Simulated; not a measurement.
Runs of the program on SnS. It takes space group F-43m (No. 216, cubic). Conventional cell: a = 6.530 Å, b = 6.530 Å, c = 6.530 Å, α = 90.00°, β = 90.00°, γ = 90.00°. Around Sn (site symmetry -43m) lie 4 S at 2.83 Å. S (site symmetry -43m) has 4 Sn at 2.83 Å as nearest neighbours. Measurements of this composition are mostly on another form, of space group No. 62.

```csv
task,level,potentials or basis,spin,cell,k mesh,cutoff (eV),pressure (GPa),relaxed volume (Å³/atom)
band structure,PBE,"all-electron LAPW, relativistic spinors","SOC, no magnetisation",as given,5 × 5 × 5,191,-0.1,-
relaxation of cell and atoms,PBE,"all-electron LAPW, scalar-relativistic",off,relaxed,5 × 5 × 5,-,0.0,34.72
band structure,PBE,"all-electron LAPW, scalar-relativistic",off,as given,5 × 5 × 5,191,-0.1,-
relaxation of cell and atoms,revPBE+D3(BJ),"all-electron LAPW, scalar-relativistic",off,relaxed,7 × 7 × 7,-,0.0,(b)
relaxation of cell and atoms,revPBE,"all-electron LAPW, scalar-relativistic",off,relaxed,7 × 7 × 7,-,0.0,35.74
relaxation of cell and atoms,revPBE+D4,"all-electron LAPW, scalar-relativistic",off,relaxed,7 × 7 × 7,-,0.0,(a)
relaxation of cell and atoms,PBE,"all-electron LAPW, relativistic spinors","SOC, no magnetisation",relaxed,5 × 5 × 5,-,0.0,34.70
```

Alike in all rows: smearing fermi-dirac 0.05 eV; basis error allowed 0.001 eV/atom.

Estimate the missing entries.

(a) 33.65; (b) 34.81.

Cost: 7 timed runs behind this (inputs of 2 atoms) took 7.2 to 35 s of wall time each (median 13 s), on one thread of Intel Xeon Platinum 8488C (Sapphire Rapids). Among them: PBE band structure, 7.2 s; PBE cell relaxation, 7.4 s; revPBE+D4 cell relaxation, 13 s; PBE band structure with spin-orbit coupling, 35 s. The times give a sense of scale, and aren't a controlled comparison. The hosts were shared with other jobs. The program was a development build.
